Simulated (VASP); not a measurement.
YSe:

```
CELL_PARAMETERS angstrom
0.00000 2.85150 2.85150
2.85150 0.00000 2.85150
2.85150 2.85150 0.00000
ATOMIC_POSITIONS crystal
Y 0.50000 0.50000 0.50000
Se 0.00000 0.00000 0.00000
```

* Program: VASP 6.6.1
* Task: relaxation of cell and atoms
* Functional: r2SCAN
* Dispersion: D3(BJ)
* Potentials or basis: VASP PAW PBE potentials, release 64 (Y_sv, Se)
* Cutoff: 600 eV
* k mesh: 8 × 8 × 8
* Occupations: fermi-dirac, width 0.02 eV
* Spin: no spin polarisation
* Hubbard terms: Y d U = 1 eV

At the start: pressure 2.9 GPa; volume 23.19 Å³/atom.

Problem. Where does the relaxation end?

Solution. Over 4 steps the energy falls by 6.5 meV/atom and the volume is 23.92 Å³/atom (+3.2 %); space group Fm-3m (No. 225, to 0.05 Å).

Step by step:
```
step  energy change (eV)  largest force (eV/Å)  pressure (GPa)  volume (Å³)
   1              0.0000                0.0000            2.87        46.37
   2             -0.0047                0.0000            2.27        46.66
   3             -0.0105                0.0000            1.23        47.19
   4             -0.0130                0.0000           -0.01        47.85
```

Final structure:
```
Y Se
1.0
     0.00000    2.88143    2.88143
     2.88143    0.00000    2.88143
     2.88143    2.88143    0.00000
Y Se
1 1
Direct
  0.50000 0.50000 0.50000
  0.00000 0.00000 0.00000
```

Caveat: the PAW data sets were made with another functional, which shifts forces and pressure a little; U without spin polarisation on a metal has little footing; pairwise dispersion overbinds metals, which lowers pressure and volume.

The r2SCAN+D3(BJ)+U cell relaxation behind this (2 atoms in its input) took 3.9 min (wall time) on one MPI rank of Intel Xeon 6975P-C (Granite Rapids). The host was shared, so the time is rough.
